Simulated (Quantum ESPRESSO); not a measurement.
Runs of Quantum ESPRESSO 7.5 on SrC2. It takes space group I4/mmm (No. 139, tetragonal). The conventional cell has a = 4.114 Å, b = 4.114 Å, c = 6.766 Å, α = 90.00°, β = 90.00°, γ = 90.00°. Around Sr (site symmetry 4/mmm) lie 10 C at 2.79 to 2.97 Å. Around C (site symmetry 4mm) lie 1 C at 1.19 Å. 

| potentials or basis | k mesh | cutoff (eV) | form of the LDA correlation | mesh quality | gap on the mesh (eV) | pressure (GPa) | largest force (eV/Å) |
| --- | --- | --- | --- | --- | --- | --- | --- |
| GBRV 1.5 LDA | 12 × 12 × 12, shifted | 612 | PZ81 | not flagged | - | 2.8 | 6.36 |
| PseudoDojo 0.4.1 SR LDA standard | 4 × 4 × 4 | 1116 | PW92 | coarse | (a) | 2.7 | 6.22 |
| PseudoDojo 0.4.1 SR LDA standard | 8 × 8 × 8 | 1116 | PW92 | not flagged | 1.77 | 2.7 | 6.22 |
| GBRV 1.5 LDA | 4 × 4 × 4, shifted | 612 | PZ81 | not flagged | - | 2.8 | 6.36 |
| GBRV 1.5 LDA | 10 × 10 × 10, shifted | 612 | PZ81 | not flagged | - | 2.8 | 6.36 |

Alike in all rows: task dielectric tensor; level LDA; no spin polarisation; cell as given; smearing fermi-dirac 0.05 eV.

Problem. Estimate the missing entries.

Solution. (a) 1.78.

Caveats: some runs use coarse meshes; forces of over 1 eV/Å show positions far from the minimum, so gaps and moduli don't describe the material at rest; on a mesh that holds Γ this program's dielectric tensor can be off by some percent beyond the error of the mesh (some runs).

A k mesh can miss the band edges, and the runs leave out spin-orbit coupling on Sr.

Cost: 5 timed runs behind this (inputs of 3 atoms) took 2.8 to 34 min of wall time each (median 18 min), on one thread of Intel Xeon at 2.5 GHz (Skylake/Cascade Lake). The hosts were shared with other jobs, which can slow a run.
